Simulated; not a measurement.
**Non-collinear states of MnRh (Pm-3m)**

```
CELL_PARAMETERS angstrom
3.04400 3.04400 0.00000
3.04400 0.00000 3.04400
3.04400 0.00000 -3.04400
ATOMIC_POSITIONS crystal
Mn 0.00000 0.00000 0.00000
Mn 0.00000 0.50000 0.50000
Rh 0.50000 0.25000 0.75000
Rh 0.50000 0.75000 0.25000
```

The geometry is a structure as deposited in COD, repeated to hold the magnetic orders, held fixed and not relaxed.

Functional, mesh and filling: PBE, 12×12×12 k mesh, Fermi–Dirac smearing of 0.05 eV. PAW means the program on its default frozen-core files; LAPW is all-electron LAPW. Site moments are integrated in spheres about the atoms, whose radii differ between the methods. Start moments of the first PAW run (μB): Mn1 3.5, Mn2 3.5, Rh3 0.5, Rh4 0.5.

The runs use spinors without spin–orbit coupling. In the held states a penalty keeps the direction of every atom that starts with a moment, the untilted ones along z, with sizes free, and the energy is taken at the target. Energies count from the run that starts parallel.

```csv
state,ΔF PAW (meV/atom),ΔF LAPW (meV/atom),"largest moment, PAW (μB)","size of M, PAW (μB/cell)",directions kept
parallel moments on spinors,0.0,0.0,3.47,8.18,yes
Mn2 tilted by 20° from z and held,+1.9,+1.9,3.48,8.05,yes
Mn2 tilted by 50° from z and held,+11.4,–,3.49,7.36,yes
Mn2 tilted by 90° from z and held,+28.7,–,3.51,5.64,yes
Mn2 tilted by 130° from z and held,+36.5,+37.3,3.53,3.25,yes
start Mn1↑ Mn2↓ Rh3↑ Rh4↑ on spinors,+37.2,+38.2,3.54,0.00,no
```

For the state «Mn2 tilted by 90° from z and held», by PAW: Site moments (μB): Mn1 (0.00, 0.00, 3.50); Mn2 (3.51, 0.00, 0.00); Rh3 (0.00, 0.00, 0.36); Rh4 (0.00, 0.00, 0.36). Cell moment 5.64 μB.

The runs typed with the search for lower states off end where their start leads. These are results for the start and cell typed. The real compound can order otherwise, in a larger cell, or not at all, since semilocal functionals at zero temperature often overstate magnetism. Left out because it lost a held moment or its direction: PAW, Mn2 tilted by 160° from z and held.

Time and hardware: 10 timed runs behind this (inputs of 4 atoms) took 44 s to 22 min of wall time each (median 1.7 min), on 2 threads of Arm Neoverse V1. Launch command: `dft run input.yaml --threads 2 --pin off --max-ram 6144MiB --backend cpu --events-out ev --progress --plain --runs-dir out`. The hosts were shared, and the program was a development build.
